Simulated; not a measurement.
# Mn2B (I4/mcm): a series of runs

One crystal, Mn2B, is run at these levels: PBEsol; tasks: single point.

Program: an electronic-structure code. These are calculated values, not measurements. Logs are shortened: lines on timing, memory, paths and dates and some standing lists are left out, and cuts for length are marked.

**1. The structure**

It takes space group I4/mcm (No. 140, tetragonal). The conventional cell has a = 5.148 Å, b = 5.148 Å, c = 4.208 Å, α = 90.00°, β = 90.00°, γ = 90.00°. Around Mn (site symmetry m2m) lie 4 B at 2.20 Å and 3 Mn at 2.37 to 2.46 Å. B (site symmetry 422) is surrounded by 2 B at 2.10 Å and 8 Mn at 2.20 Å.

**2. Single point, PBEsol**

File input.yaml:

```yaml
crystal:
  lattice:
    - [-2.574, 2.574, 2.104]
    - [2.574, -2.574, 2.104]
    - [2.574, 2.574, -2.104]
  atoms:
    - { symbol: Mn, position: [0.837, 0.663, 0.5] }
    - { symbol: Mn, position: [0.337, 0.837, 0.174] }
    - { symbol: Mn, position: [0.163, 0.337, 0.5] }
    - { symbol: Mn, position: [0.663, 0.163, 0.826] }
    - { symbol: B, position: [0.75, 0.75, 0.0] }
    - { symbol: B, position: [0.25, 0.25, 0.0] }
hamiltonian:
  xc: pbesol
  pseudopotentials: { kind: paw }
kpoints:
  mp_grid: { grid: [8, 8, 8] }
scf:
  occupations: { method: fermi_dirac, width: 0.05 }
output:
  forces: true
  stress: true
  eigenvalues: true
  write_density: true
  write_potential: true
  elf: true
  volumetric_format: npy
```

Potentials or basis: built-in PAW.

On the command line:

```
$ dft run input.yaml --threads 2 --pin off --max-ram 5632MiB --backend cpu --events-out ev --progress --plain --runs-dir out
```

The program printed:

```text
Warning: RAYON_NUM_THREADS=2 ignored (pool sized by the plan → 2); use --threads N
Engine: dft, aarch64-unknown-linux-gnu
Pseudopotentials: kind: paw
Pseudopotential: Mn, paw, valence charge 15, recommended cutoff 420 eV (normal), Mn.paw
Pseudopotential: B, paw, valence charge 3, recommended cutoff 420 eV (normal), B.paw
Functional definition: PBEsol
  exchange = pbesol_x
  correlation = pbesol_c
Crystal: 6 atoms, lattice volume = 55.760 Å³
Basis set: ecut = 420 eV, 1079 PW (Γ), exchange–correlation on 60×60×60 points (8 copies of the dense FFT grid, shifted against one another)
Bands: 40, of which v1, the nominal top of the filled ones, is band 33 counted from 1 (32 counted from 0)
Symmetry: 16 space group operations
Space group: I4/mcm (ITA 140), of the structure as read, at distance tolerance 3.8e-5 Å
k-points: 59 of 512
Non-local potential: Mn, projectors of the file, l = 0: 3, l = 1: 2, l = 2: 3, l = 3: 1
Non-local potential: B, projectors of the file, l = 0: 2, l = 1: 2, l = 2: 1
PAW form: soft (Blöchl's): semilocal exchange-correlation on the pseudo side does not see the compensation charge
PAW frozen core: Mn, regenerated for the run's functional, and the local potential with it (the file was generated under x = pbe(κ = 0.804, μ = 0.2195149727645171), c = pbe(β = 0.06672455060314922))
PAW frozen core: B, regenerated for the run's functional, and the local potential with it (the file was generated under x = pbe(κ = 0.804, μ = 0.2195149727645171), c = pbe(β = 0.06672455060314922))
PAW one-centre angular grid: Mn, 590 points (default); XC on 64 Gauss nodes
PAW one-centre angular grid: B, 110 points (default); XC on 64 Gauss nodes
Initial density: superposition of atomic densities (neutral atoms: chi_scale 0, normalization atom), corrected by the library's trained network
Initial wavefunctions: pseudopotential atomic-orbital guess
Functional: x = pbesol(κ = 0.804, μ = 0.12345679012345678), c = pbesol(β = 0.046)
SCF iter   1: F=—  HF=-15782.910057 eV  |F-HF|=—  |Δ(HF+E_count)|=         —  Δρ=1.86e-2  dr2=1.04e-1  ethr=1.77e-3  ⟨swp⟩=6.0  Hψ=8081  notcnv=0
preconditioner: auto → Kerker (q_TF=auto, 2.806 Å⁻¹)  [metal: Δε(μ)=0.024 eV  Ē_g=4.328 eV  σ=0.050 eV  W_gap=0.12  n_scr=16 (ndim 8)  ℏωp=29.0 eV  f_vac=0.000  D(μ)=6.07/eV (n_scr^D=70)]
SCF iter   2: F=—  HF=-15782.884884 eV  |F-HF|=—  |Δ(HF+E_count)|=   2.52e-2  Δρ=4.42e-3  dr2=6.71e-3  ethr=1.58e-4  ⟨swp⟩=3.0  Hψ=4644  notcnv=0
SCF iter   3: F=—  HF=-15782.882930 eV  |F-HF|=—  |Δ(HF+E_count)|=   1.95e-3  Δρ=2.03e-3  dr2=1.94e-3  ethr=1.02e-5  ⟨swp⟩=1.8  Hψ=2884  notcnv=0
SCF iter   4: F=—  HF=-15782.882401 eV  |F-HF|=—  |Δ(HF+E_count)|=   5.28e-4  Δρ=5.33e-4  dr2=1.78e-4  ethr=2.94e-6  ⟨swp⟩=2.0  Hψ=3335  notcnv=0
SCF iter   5: F=—  HF=-15782.882379 eV  |F-HF|=—  |Δ(HF+E_count)|=   2.20e-5  Δρ=1.52e-4  dr2=1.29e-5  ethr=2.69e-7  ⟨swp⟩=2.0  Hψ=3235  notcnv=0
SCF iter   6: F=—  HF=-15782.882370 eV  |F-HF|=—  |Δ(HF+E_count)|=   8.97e-6  Δρ=4.62e-5  dr2=8.08e-7  ethr=1.95e-8  ⟨swp⟩=2.0  Hψ=3477  notcnv=0
SCF iter   7: F=-15782.882370 eV  HF=-15782.882370 eV  |F-HF|=4.63e-8  |Δ(HF+E_count)|=   1.35e-8  Δρ=1.21e-5  dr2=5.36e-8  ethr=1.52e-10  ⟨swp⟩=9.2  Hψ=17454  notcnv=0
SCF 1 converged in 7 iterations: F = -15782.882370 eV  dr2 = 5.36e-8
SCF converged after 7 iterations
Free energy (F): -15782.882370 eV
Harris-Foulkes:  -15782.882370 eV  (|F-HF|=4.63e-8)
Internal energy: -15782.831221 eV  (E = F + TS)
E sigma→0 (E₀):  -15782.856796 eV
Entropy (-TS):   -0.051150 eV (-8.525 meV/atom)
Fermi energy:    18.347277 eV
--- Per-component energies (eV) ---
  E_band       = -690.690206
  E_kinetic    = 1326.747185
  E_local      = -6972.652304  (includes V_loc(G=0)·N_el)
  E_nonlocal   = 970.013215
  E_hartree    = 2911.998016
  E_xc         = -524.355247
  E_vxc        = -668.483381  (∫ρ·V_xc dr)
  E_paw        = -5215.710206  (= ΣΔE_a)
  E_vpaw       = -1170.330336  (= ΣTr[D̂ρ^β])
  E_aug_tail   = -0.000044  (compensation charges beyond the density's cutoff)
  E_ewald      = -8279.579859
  E_core_change = 0.708023  (= ΣΔE_core)
  E_smearing   = -0.051150  (= −TS)
  E_closure    = 0.000000  (closes the sum)
  Σ components = -15782.882370   (vs F -15782.882370, Δ=0.00e0)
--- Forces (eV/Å), atoms counted from 1 ---
  atom   1  Mn    -0.18167377     0.18167377     0.00000000
  atom   2  Mn     0.18167377     0.18167377     0.00000000
  atom   3  Mn     0.18167377    -0.18167377    -0.00000000
  atom   4  Mn    -0.18167377    -0.18167377     0.00000000
  atom   5  B     -0.00000000    -0.00000000     0.00000000
  atom   6  B      0.00000000     0.00000000     0.00000000
  max |Σ_I F_I| component: 4.16e-17 eV/Å
--- Stress (GPa, compression-positive) ---
      -25.572196       0.000000      -0.000000
        0.000000     -25.572196      -0.000000
        0.000000      -0.000000     -24.041159
  P = ⅓ Tr σ = -25.0618 GPa (-250.618 kbar)
--- Band table (eV; the first three rows and the last of 59) ---
  k-point 0: bands = ["-60.8969", "-60.8254", "-60.7608", "-60.7608", "-29.9007", "-29.8416", "-29.8159", "-29.8159", "-29.8053", "-29.8053", "-29.7383", "-29.6689", "-29.6135", "-29.4658", "-29.4658", "-29.4356", "6.4629", "12.2107", "13.6133", "13.9075", "14.1521", "14.1521", "15.0866", "15.1977", "15.1977", "15.4026", "15.4026", "15.8409", "17.1638", "17.4087", "17.4660", "17.7970", "17.7970", "18.3639", "18.7475", "18.7475", "19.3440", "20.2643", "21.1211", "21.1211"]
  k-point 1: bands = ["-60.8932", "-60.8255", "-60.7645", "-60.7608", "-29.8957", "-29.8619", "-29.8175", "-29.8154", "-29.8053", "-29.7853", "-29.7311", "-29.6756", "-29.5979", "-29.4820", "-29.4665", "-29.4388", "6.6122", "12.2808", "13.2752", "13.3382", "14.4063", "14.5347", "15.1327", "15.1695", "15.1935", "15.3118", "15.4554", "15.7861", "17.2181", "17.4095", "17.4824", "17.6190", "17.7240", "18.5098", "18.7350", "18.8685", "19.3616", "20.1478", "20.5907", "21.1786"]
  k-point 2: bands = ["-60.8833", "-60.8252", "-60.7748", "-60.7609", "-29.8803", "-29.8740", "-29.8420", "-29.8099", "-29.8054", "-29.7511", "-29.7216", "-29.6880", "-29.5631", "-29.5217", "-29.4683", "-29.4488", "7.0268", "12.3771", "12.4726", "12.9743", "14.4793", "14.7012", "15.0559", "15.1584", "15.2566", "15.4016", "15.5895", "15.7001", "17.3169", "17.3627", "17.5356", "17.5376", "17.5392", "18.6869", "18.7098", "19.0529", "19.4073", "19.8430", "20.0269", "21.1532"]
  k-point 58: bands = ["-60.8193", "-60.8193", "-60.8055", "-60.8005", "-29.9595", "-29.8959", "-29.8769", "-29.7515", "-29.7515", "-29.7164", "-29.6820", "-29.6394", "-29.5609", "-29.5609", "-29.4912", "-29.4912", "8.9085", "11.4517", "12.1069", "12.1069", "14.0192", "14.6007", "14.6007", "15.1146", "15.5197", "16.0780", "16.4634", "16.5278", "16.6481", "16.6481", "17.2639", "17.5130", "17.9624", "17.9624", "18.7490", "19.2077", "19.2077", "19.3315", "19.5109", "19.5109"]
```

rho_z.tsv:

```text
# z_ang	rho[e/angstrom^3]
# format = dft-planar-average/11
# lattice	-2.574000000	2.574000000	2.104000000
# lattice	2.574000000	-2.574000000	2.104000000
# lattice	2.574000000	2.574000000	-2.104000000
# sites	6
# site	25	0.839124000	1.734876000	2.104000000
# site	25	1.734876000	-0.839124000	2.104000000
# site	25	1.734876000	0.839124000	0.000000000
# site	25	0.839124000	3.413124000	0.000000000
# site	5	0.000000000	0.000000000	3.156000000
# site	5	0.000000000	0.000000000	1.052000000
0.000000	6.522793e-1
0.140150	7.107292e-1
0.280300	8.724384e-1
0.420449	1.092303e0
0.560599	1.292425e0
0.700749	1.385061e0
0.840899	1.321062e0
0.981049	1.127328e0
1.121198	8.951030e-1
1.261348	7.316843e-1
1.401498	7.207879e-1
1.541648	9.071735e-1
1.681798	1.282085e0
1.821947	1.757970e0
1.962097	2.167288e0
2.102247	2.330165e0
2.242397	2.167288e0
2.382546	1.757970e0
2.522696	1.282085e0
2.662846	9.071735e-1
2.802996	7.207879e-1
2.943146	7.316843e-1
3.083295	8.951030e-1
3.223445	1.127328e0
3.363595	1.321062e0
3.503745	1.385061e0
3.643895	1.292425e0
3.784044	1.092303e0
3.924194	8.724384e-1
4.064344	7.107292e-1
```

It took 6 s on 2 threads of Arm Neoverse V1, shared host; peak memory 0.4 GiB.

Results:

```yaml
Free_energy: -15782.8824 eV
Pressure: -25.1 GPa
Largest_force: 0.257 eV/Å
Band_gap_on_the_k_mesh: none (metal or under the smearing width)
```

Forces on the atoms (eV/Å):
```
Mn  -0.182  0.182  0.000
Mn   0.182  0.182  0.000
Mn   0.182 -0.182  0.000
Mn  -0.182 -0.182  0.000
B    0.000  0.000  0.000
B    0.000  0.000  0.000
```

Caveat: the PAW data sets come from PBE, with cores solved anew for the run's functional, which leaves a small shift of forces and pressure.

**3. Single point, PBEsol, collinear spin, ferromagnetic start**

File input.yaml:

```yaml
crystal:
  lattice:
    - [-2.574, 2.574, 2.104]
    - [2.574, -2.574, 2.104]
    - [2.574, 2.574, -2.104]
  atoms:
    - { symbol: Mn, position: [0.837, 0.663, 0.5], spin: 4.0 }
    - { symbol: Mn, position: [0.337, 0.837, 0.174], spin: 4.0 }
    - { symbol: Mn, position: [0.163, 0.337, 0.5], spin: 4.0 }
    - { symbol: Mn, position: [0.663, 0.163, 0.826], spin: 4.0 }
    - { symbol: B, position: [0.75, 0.75, 0.0] }
    - { symbol: B, position: [0.25, 0.25, 0.0] }
hamiltonian:
  xc: pbesol
  pseudopotentials: { kind: paw }
magnetization:
  spin_polarized: true
kpoints:
  mp_grid: { grid: [8, 8, 8] }
scf:
  occupations: { method: fermi_dirac, width: 0.05 }
output:
  forces: true
  stress: true
  eigenvalues: true
```

Potentials or basis: built-in PAW.

On the command line:

```
$ dft run input.yaml --threads 2 --pin off --max-ram 5632MiB --backend cpu --events-out ev --progress --plain --runs-dir out
```

Wall time 13 min (2 threads of Arm Neoverse V1, shared host); peak memory 2.8 GiB.

Results (log left out):

```yaml
Free_energy: -15782.9713 eV
Pressure: -20.3 GPa
Largest_force: 0.284 eV/Å
Band_gap_on_the_k_mesh: none (metal or under the smearing width)
Net_moment: 0.00 μB per cell
Absolute_moment: 3.82 μB per cell
Site_moments: Mn +0.00, -1.44, -0.00, +1.44; B -0.00 μB
```

Forces in eV/Å, atoms in the order of the input:
```
Mn  -0.200  0.201  0.000
Mn   0.121  0.121  0.000
Mn   0.200 -0.201  0.000
Mn  -0.121 -0.121  0.000
B    0.000  0.000  0.000
B    0.000  0.000  0.000
```

Stress tensor (GPa, compression positive):
```
-21.31  -1.13   0.00
 -1.13 -21.31   0.00
  0.00   0.00 -18.19
```

Levels at points of the mesh, in eV from the Fermi level:
Spin up:
```csv
k point,band 29,band 30,band 31,band 32,band 33,band 34,band 35,band 36,band 37,band 38
"(0.00, 0.00, 0.00)",-1.20,-0.97,-0.88,-0.77,-0.62,0.29,0.49,0.49,1.14,1.95
"(0.00, 0.00, -0.50)",-1.22,-1.07,-1.05,-0.60,-0.44,0.10,0.56,0.79,1.20,1.25
"(0.00, -0.50, 0.00)",-1.84,-1.65,-0.65,-0.58,0.08,0.50,0.53,0.60,0.79,0.86
"(0.00, -0.50, -0.50)",-1.84,-1.65,-0.65,-0.58,0.08,0.50,0.53,0.60,0.79,0.86
"(-0.50, -0.50, 0.00)",-1.14,-1.13,-0.97,-0.71,-0.55,0.21,0.65,0.89,1.14,1.19
"(-0.50, -0.50, -0.50)",-1.66,-1.56,-1.28,-0.80,-0.36,-0.30,0.46,0.93,0.94,0.99
```
Spin down:
```tsv
k point	band 29	band 30	band 31	band 32	band 33	band 34	band 35	band 36	band 37	band 38
(0.00, 0.00, 0.00)	-1.20	-0.97	-0.88	-0.77	-0.62	0.29	0.49	0.49	1.14	1.95
(0.00, 0.00, -0.50)	-1.22	-1.07	-1.05	-0.60	-0.44	0.10	0.56	0.79	1.20	1.25
(0.00, -0.50, 0.00)	-1.84	-1.65	-0.65	-0.58	0.08	0.50	0.53	0.60	0.79	0.86
(0.00, -0.50, -0.50)	-1.84	-1.65	-0.65	-0.58	0.08	0.50	0.53	0.60	0.79	0.86
(-0.50, -0.50, 0.00)	-1.14	-1.13	-0.97	-0.71	-0.55	0.21	0.65	0.89	1.14	1.19
(-0.50, -0.50, -0.50)	-1.66	-1.56	-1.28	-0.80	-0.36	-0.30	0.46	0.93	0.94	0.99
```

Caveat: the PAW data sets come from PBE, with cores solved anew for the run's functional, which leaves a small shift of forces and pressure; the starting moments weren't kept.

**4. Single point, PBEsol, collinear spin, antiferromagnetic start**

input.yaml: that of step 3 with these lines changed.

```diff
@@ -7,5 +7,5 @@
     - { symbol: Mn, position: [0.837, 0.663, 0.5], spin: 4.0 }
-    - { symbol: Mn, position: [0.337, 0.837, 0.174], spin: 4.0 }
+    - { symbol: Mn, position: [0.337, 0.837, 0.174], spin: -4.0 }
     - { symbol: Mn, position: [0.163, 0.337, 0.5], spin: 4.0 }
-    - { symbol: Mn, position: [0.663, 0.163, 0.826], spin: 4.0 }
+    - { symbol: Mn, position: [0.663, 0.163, 0.826], spin: -4.0 }
     - { symbol: B, position: [0.75, 0.75, 0.0] }
```

Potentials or basis: built-in PAW.

On the command line:

```
$ dft run input.yaml --threads 2 --pin off --max-ram 5632MiB --backend cpu --events-out ev --progress --plain --runs-dir out
```

The program printed:

```text
Warning: RAYON_NUM_THREADS=2 ignored (pool sized by the plan → 2); use --threads N
[... 2 set-up lines as earlier in the session ...]
[... 129 lines left out ...]
  k-point 1 ↑: bands = ["-61.5808", "-60.8016", "-60.7013", "-59.9121", "-30.4892", "-30.4824", "-30.4348", "-29.8220", "-29.7431", "-29.7269", "-29.6412", "-29.4651", "-29.4484", "-28.8800", "-28.7802", "-28.7627", "6.6291", "12.2879", "13.2792", "13.3549", "14.4093", "14.5238", "14.9823", "15.1063", "15.1794", "15.3479", "15.5829", "15.8153", "17.2169", "17.4185", "17.5000", "17.5043", "17.6784", "18.7213", "18.8444", "18.9420", "19.5194", "20.2225", "20.7084", "21.2690", "22.3215", "22.4046", "23.5415", "23.9549", "25.1874", "27.2905", "28.2431", "28.7087", "29.0994", "29.7597"]
  k-point 2 ↑: bands = ["-61.5801", "-60.8016", "-60.7013", "-59.9128", "-30.4836", "-30.4816", "-30.4381", "-29.8222", "-29.7431", "-29.7270", "-29.6403", "-29.4638", "-29.4483", "-28.8812", "-28.7878", "-28.7604", "7.0441", "12.3915", "12.4763", "12.9978", "14.4451", "14.6718", "15.0937", "15.1254", "15.1690", "15.3312", "15.6787", "15.7530", "17.2925", "17.3140", "17.5280", "17.5463", "17.5636", "18.7907", "18.8360", "19.0753", "19.5397", "20.0063", "20.1397", "21.2413", "21.8105", "22.2569", "23.7442", "24.6980", "26.2620", "27.3182", "28.7099", "29.0529", "29.2731", "29.8364"]
  k-point 94 ↓: bands = ["-61.6218", "-60.6859", "-60.6696", "-59.9410", "-30.5336", "-30.5164", "-30.4912", "-29.7057", "-29.6729", "-29.6148", "-29.5887", "-29.4638", "-29.3622", "-28.9066", "-28.8161", "-28.7802", "8.9343", "11.4732", "12.1042", "12.1280", "14.0292", "14.5211", "14.6701", "15.0988", "15.4936", "16.0308", "16.2960", "16.4712", "16.7346", "16.8126", "17.0996", "17.5834", "18.0507", "18.0772", "18.8494", "19.3127", "19.3376", "19.3617", "19.5699", "19.7765", "19.8187", "21.2697", "25.4115", "25.4427", "27.3066", "29.2743", "29.9790", "29.9974", "30.6801", "31.5926"]
```

Wall time 10 min (2 threads of Arm Neoverse V1, shared host); peak memory 2 GiB.

Results:

- Free energy: -15782.9713 eV
- Pressure: -20.3 GPa
- Largest force: 0.283 eV/Å
- Band gap on the k mesh: none (metal or under the smearing width)
- Net moment: 0.07 μB per cell
- Absolute moment: 3.83 μB per cell
- Site moments: Mn +0.06, +1.41, -1.47; B -0.00 μB

Forces on the atoms (eV/Å):
```
Mn  -0.209  0.190  0.000
Mn   0.119  0.119  0.000
Mn   0.190 -0.209  0.000
Mn  -0.121 -0.121  0.000
B    0.010  0.010  0.000
B    0.010  0.010  0.000
```

Levels at points of the mesh, in eV from the Fermi level:
Spin up:
```csv
k point,band 31,band 32,band 33,band 34,band 35,band 36
"(0.00, 0.00, 0.00)",-0.88,-0.77,-0.64,0.28,0.47,0.48
"(0.00, 0.00, -0.50)",-1.07,-0.61,-0.47,0.09,0.57,0.79
"(0.00, -0.50, 0.00)",-0.66,-0.58,0.07,0.48,0.53,0.58
"(-0.50, -0.50, 0.00)",-0.98,-0.71,-0.55,0.20,0.61,0.88
"(-0.50, -0.50, -0.50)",-1.28,-0.82,-0.39,-0.31,0.45,0.91
```
Spin down:
| k point | band 29 | band 30 | band 31 | band 32 | band 33 | band 34 | band 35 | band 36 | band 37 | band 38 |
| --- | --- | --- | --- | --- | --- | --- | --- | --- | --- | --- |
| (0.00, 0.00, 0.00) | -1.20 | -0.96 | -0.87 | -0.77 | -0.61 | 0.30 | 0.49 | 0.51 | 1.15 | 1.96 |
| (0.00, 0.00, -0.50) | -1.20 | -1.07 | -1.03 | -0.59 | -0.42 | 0.11 | 0.56 | 0.80 | 1.21 | 1.24 |
| (0.00, -0.50, 0.00) | -1.84 | -1.65 | -0.65 | -0.58 | 0.10 | 0.51 | 0.54 | 0.61 | 0.81 | 0.87 |
| (-0.50, -0.50, 0.00) | -1.14 | -1.14 | -0.95 | -0.71 | -0.55 | 0.22 | 0.68 | 0.90 | 1.16 | 1.21 |
| (-0.50, -0.50, -0.50) | -1.64 | -1.57 | -1.28 | -0.79 | -0.33 | -0.30 | 0.47 | 0.94 | 0.96 | 0.98 |

Caveat: the PAW data sets come from PBE, with cores solved anew for the run's functional, which leaves a small shift of forces and pressure; the starting moments weren't kept.

**5. Overview**

| spin | gap on the mesh (eV) | pressure (GPa) | moment (μB) | largest force (eV/Å) |
| --- | --- | --- | --- | --- |
| off | none | -25.1 | - | 0.26 |
| collinear, ferromagnetic start | none | -20.3 | 0.00 | 0.28 |
| collinear, antiferromagnetic start | none | -20.3 | 0.07 | 0.28 |

Alike in all rows: task single point; level PBEsol; potentials or basis built-in PAW; cell as given; k mesh 8 × 8 × 8; cutoff (eV) 420; smearing fermi-dirac 0.05 eV.

Every run on the cell as given and a fine mesh finds a metal.

Caveats: the PAW data sets come from PBE, with cores solved anew for the run's functional, which leaves a small shift of forces and pressure; the starting moments weren't kept (some runs).

Absolute energies hang on the potentials; compare differences alone.
